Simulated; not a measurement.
**CdSe with Cs replacing Cd: field gradients at two levels of theory**

Cell: a supercell of CdSe (wurtzite type, P6_3mc) built from an entry of the Crystallography Open Database (COD), with the ions relaxed around the defect (PBE).

Space group P3m1 (No. 156); a = 8.6000, c = 14.0400 Å, γ = 120.00°.

| site | Wyckoff | site symmetry | x | y | z |
| --- | --- | --- | --- | --- | --- |
| Cs | 1a | 3m. | 0.0000 | 0.0000 | 0.0623 |
| Cd2 | 1a | 3m. | 0.0000 | 0.0000 | 0.4808 |
| Cd3 | 3d | .m. | 0.0239 | 0.5119 | 0.9834 |
| Cd4 | 3d | .m. | 0.9798 | 0.4899 | 0.5060 |
| Cd9 | 3d | .m. | 0.1778 | 0.8222 | 0.2651 |
| Cd10 | 3d | .m. | 0.1660 | 0.8340 | 0.7362 |
| Cd15 | 1c | 3m. | 0.6667 | 0.3333 | 0.2292 |
| Cd16 | 1c | 3m. | 0.6667 | 0.3333 | 0.7735 |
| Se17 | 1a | 3m. | 0.0000 | 0.0000 | 0.2831 |
| Se18 | 1a | 3m. | 0.0000 | 0.0000 | 0.6721 |
| Se19 | 3d | .m. | 0.0094 | 0.5047 | 0.1787 |
| Se20 | 3d | .m. | 0.9843 | 0.4922 | 0.6907 |
| Se25 | 3d | .m. | 0.1772 | 0.8228 | 0.4525 |
| Se26 | 3d | .m. | 0.1643 | 0.8357 | 0.9206 |
| Se31 | 1c | 3m. | 0.6667 | 0.3333 | 0.4211 |
| Se32 | 1c | 3m. | 0.6667 | 0.3333 | 0.9583 |

One atom of each set is listed.

First run. Level of theory: DFT, PBE, plane waves and PAW, scalar-relativistic, 420 eV cutoff, Γ-centred 3×3×2 k-points, Fermi–Dirac smearing 0.01 eV, cell charge -1.

```
site  V_zz (10²¹ V/m²)     η
  Cs            -15.96  0.00
 Cd2             -3.06  0.00
 Cd3              9.26  0.62
 Cd4              2.28  0.51
 Cd9             -5.45  0.40
Cd10              2.42  0.68
Cd15              4.50  0.00
Cd16             -5.35  0.00
Se17            -17.25  0.00
Se19              2.94  0.46
Se20              1.94  0.87
Se25             -8.00  0.28
Se26            -19.12  0.08
Se31              3.30  0.00
```

Second run. The same atoms and settings, except that the functional is r2SCAN and the cutoff is 500 eV.

Problem. Given the first result, estimate the second.

Solution. 

```
site    V_zz     η  change of V_zz
  Cs  -17.61  0.00           -1.65
 Cd2   -3.24  0.00           -0.18
 Cd3    9.87  0.63           +0.61
 Cd4    2.44  0.54           +0.16
 Cd9   -5.85  0.41           -0.40
Cd10    2.58  0.66           +0.16
Cd15    4.80  0.00           +0.30
Cd16   -5.75  0.00           -0.40
Se17  -17.91  0.00           -0.66
Se19    2.54  0.77           -0.40
Se20    1.87  0.73           -0.07
Se25   -8.44  0.25           -0.44
Se26  -18.76  0.07           +0.36
Se31    3.02  0.00           -0.28
```

The largest change of V_zz is on Cs, from -15.96 to -17.61. In per cent, |V_zz| changes by +10 on Cs, +6 to +7 on Cd, -14 to +6 on Se (all sites that start above 0.5). Where |V_zz| stays above 0.1, η moves most on Se19, from 0.46 to 0.77. The table leaves out 2 of the 16 sites, with |V_zz| up to 3.12; their tensors move by 0.11 at most along any direction. The statements above cover all sites.

The defect repeats with the cell of 32 atoms, so it feels its images: sites between two images don't show the values beside a lone defect, and zeros or small values of η there can come from the images' arrangement. Cd and Se carry a gradient in the pure host already, so the values there aren't the defect's effect alone. The relaxation keeps the site symmetry 3m of the start, so the impurity can move only along its axis; a start off the site could end lower. A uniform background compensates the cell's charge. Without spin–orbit coupling (the program notes it for Cd and Cs) the gradients can shift by some per cent, and by up to a factor of two, as the program warns.

Of two timed runs behind this (inputs of 32 atoms), the shorter took 78 s of wall time and the longer 5 min, on 4 threads of Intel Xeon 6975P-C (Granite Rapids). Launch command: `dft run input.yaml --threads 4 --pin off --max-ram 8192MiB --backend cpu --events-out ev --progress --plain --runs-dir out`. The machines were shared, and the program was a development build.
